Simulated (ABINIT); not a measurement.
Here is an ABINIT 10.8.3 (patched build) calculation.

run.abi

```
# Datasets: one volume each
ndtset 7
getwfk -1
scalecart1 3*0.9795861087
scalecart2 3*0.9864848297
scalecart3 3*0.9932883884
scalecart4 3*1.0000000000
scalecart5 3*1.0066227096
scalecart6 3*1.0131594038
scalecart7 3*1.0196128224

# Pseudopotentials
pp_dirpath "./"
pseudos "Cu.GGA_PBE-JTH.xml"

# Structure
acell 4.8305009387 4.8305009387 4.8305009387
rprim
     0.0000000000     0.7071067812     0.7071067812
     0.7071067812     0.0000000000     0.7071067812
     0.7071067812     0.7071067812     0.0000000000
ntypat 1
znucl 29
natom 1
typat 1
xred
     0.0000000000     0.0000000000     0.0000000000

# Plane-wave basis
ecut 20.0
pawecutdg 40.0

# k points
kptopt 1
ngkpt 13 13 13
nshiftk 1
shiftk 0.0 0.0 0.0

# Exchange and correlation
ixc -106132
vdw_xc 7

# Bands and occupations
nband 14
occopt 3
tsmear 0.00183747

# SCF cycle
nstep 100
tolvrs 1.0e-9

# Output
iomode 3
prtwf 1
prtden 0
prteig 0
prtebands 0
enunit 1
```

Potentials or basis: JTH PAW PBE v2.0.

Launch:

```console
$ abinit run.abi > log 2>&1
```

Problem. Estimate the bulk modulus.

Solution. 204 GPa (rough).

Problem. What does it give for the equilibrium volume?

Solution. 10.65 Å³/atom (rough: see the caveat).

Energy against volume, from the lowest point:
```tsv
volume (Å³/atom)	energy (meV/atom)
11.102	0.00
11.338	14.23
11.574	31.87
11.810	54.14
12.047	79.67
12.283	108.44
12.519	139.03
```

Caveat: the cutoff is too short for stress, so the log's stress isn't used; pressures at fixed basis lie under the slope of the energies; the minimum lies near or beyond the end of the volumes run; the PAW data sets were made with another functional, which shifts forces and pressure a little.

Timing: the BP86+D3(BJ) equation of state behind this needed 82 s (wall time) on one thread of Arm Neoverse V2. The host was shared with other jobs, which can slow a run.
